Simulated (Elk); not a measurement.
Ga: equation of state with PBE

Ga:

```xyz
1
Lattice="-1.3844 1.3844 2.3112 1.3844 -1.3844 2.3112 1.3844 1.3844 -2.3112" Properties=species:S:1:pos:R:3 pbc="T T T"
Ga    0.0000    0.0000    0.0000
```

This isn't the form of Ga at room conditions, which is orthorhombic.

```json
{
  "Program": "Elk 11.2.3 (patched build)",
  "Task": "equation of state",
  "Functional": "PBE",
  "Potentials or basis": "APW+lo converged",
  "rgkmax": "10",
  "k mesh": "13 × 13 × 13",
  "Occupations": "fermi-dirac, width 0.05 eV",
  "Spin": "no spin polarisation"
}
```

```
Equilibrium volume                        : 18.83 Å³/atom (rough: see the caveat)
Bulk modulus at fixed shape and positions : 49 GPa (rough)
```

Energy against volume, from the lowest point:
| volume (Å³/atom) | energy (meV/atom) |
| --- | --- |
| 16.655 | 49.90 |
| 17.010 | 33.41 |
| 17.364 | 20.73 |
| 17.718 | 11.39 |
| 18.073 | 5.07 |
| 18.427 | 1.39 |
| 18.781 | 0.00 |

All runs of the series together: 2 min on 4 threads of Arm Neoverse V2, with other jobs on the host.

Caveat: the minimum lies near or beyond the end of the volumes run; the cell was scaled at fixed shape and fractional positions, which overstates the stiffness of a crystal with free parameters, most of all of layers and chains.
